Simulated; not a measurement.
A first try at an equation of state with a fit of SiO2, space group P4_2/mnm, using the program, Python API.

`sio2.py`
```python
# -*- coding: utf-8 -*-
'''Equation of state of SiO2.'''

import dft as az
import numpy as np
from scipy.optimize import curve_fit

SMEARING = 'mp1'
XC = 'pbe'
KGRID = (6, 6, 8)

vectors0 = np.array([
    [4.1773, 0.0, 0.0],
    [0.0, 4.1773, 0.0],
    [0.0, 0.0, 2.6652],
])
sites = [
    ('Si', (0.0, 0.0, 0.0)),
    ('Si', (0.5, 0.5, 0.5)),
    ('O', (0.3059, 0.3059, 0.0)),
    ('O', (0.1941, 0.8059, 0.5)),
    ('O', (0.6941, 0.6941, 0.0)),
    ('O', (0.8059, 0.1941, 0.5)),
]


def make_crystal(cell):
    crystal = az.Crystal(lattice=az.Lattice.of(cell))
    for symbol, position in sites:
        crystal = crystal.atom(symbol, position)
    return crystal

def vinet(v, e0, v0, b0, b1):
    eta = (v / v0) ** (1 / 3)
    return e0 + 2 * b0 * v0 / (b1 - 1) ** 2 * (2 - (5 + 3 * b1 * (eta - 1) - 3 * eta) * np.exp(-1.5 * (b1 - 1) * (eta - 1)))

# uniform scaling of the cell
volumes, energies, pressures = [], [], []
for scale in np.linspace(0.88, 1.12, 7):
    cell = vectors0 * scale ** (1 / 3)
    model = make_crystal(cell).calculation()
    model = model.pseudopotentials('paw')
    model = model.occupations(SMEARING)
    model = model.functional(XC)
    model = model.basis(16 * az.Ha)
    model = model.kpoints(*KGRID)
    model = model.stress()
    r = model.run(threads=1, backend='cpu').report
    volumes.append(abs(np.linalg.det(cell)) / len(sites))
    energies.append(r['free_energy_ev'] / len(sites))
    pressures.append(np.trace(r['stress_gpa']) / 3)
    print(f'V = {volumes[-1]:8.4f} A^3/atom  F = {energies[-1]:.5f} eV/atom  P = {pressures[-1]:8.3f} GPa')

guess = (min(energies), volumes[int(np.argmin(energies))], 0.5, 4.5)
(e0, v0, b0, b1), _ = curve_fit(vinet, np.array(volumes), np.array(energies), p0=guess, maxfev=20000)
print(f'Vinet fit: V0 = {v0:.4f} A^3/atom, B0 = {160.21766 * b0:.1f} GPa, B1 = {b1:.2f}')
print('largest residual', round(1000 * float(np.abs(vinet(np.array(volumes), e0, v0, b0, b1) - energies).max()), 3), 'meV/atom')
```

Output of `python sio2.py`:
```text
Traceback (most recent call last):
  File "sio2.py", line 43, in <module>
    model = model.occupations(SMEARING)
  ...
dft.errors.InputError: .occupations('mp1'): not one of fermi_dirac, gaussian, methfessel_paxton, cold, fixed, tetrahedron, tetrahedron_uncorrected, explicit  [scf.occupations.method]
```
(Library frames cut from the traceback.)

Find the fault and give the corrected script.

The fault: the smearing's name isn't one that the program knows. The change:

```diff
--- before
+++ after
@@ -7,3 +7,3 @@
 
-SMEARING = 'mp1'
+SMEARING = 'Fixed'
 XC = 'pbe'
```

After the fix:

Output of `python sio2.py`:
```text
V =   6.8211 A^3/atom  F = -590.94798 eV/atom  P =   68.293 GPa
V =   7.1311 A^3/atom  F = -591.05715 eV/atom  P =   45.317 GPa
V =   7.4412 A^3/atom  F = -591.12609 eV/atom  P =   26.565 GPa
V =   7.7512 A^3/atom  F = -591.16214 eV/atom  P =   11.234 GPa
V =   8.0613 A^3/atom  F = -591.17136 eV/atom  P =   -1.306 GPa
V =   8.3713 A^3/atom  F = -591.15859 eV/atom  P =  -11.561 GPa
V =   8.6814 A^3/atom  F = -591.12783 eV/atom  P =  -19.928 GPa
Vinet fit: V0 = 8.0258 A^3/atom, B0 = 299.9 GPa, B1 = 4.22
largest residual 0.02 meV/atom
```

Notes:
- Total energies depend on the potentials; only differences at equal settings carry meaning.
- Shape and fractional positions are held along the curve, so the bulk modulus is an upper value where they are free to relax.
- This is a high-temperature or high-pressure form, not the ambient phase.
- Pressure is positive in compression.
- At these settings the cell as given stands under about 11 GPa, so it isn't at this functional's equilibrium volume.
- The starting cell is as deposited in a crystallographic database; the results hold for this polymorph, which needn't be the stable one.
- The whole script took 13 s on 1 thread of AMD EPYC 7B13 (Zen 3), with other jobs on the host, peak memory 0.46 GiB.
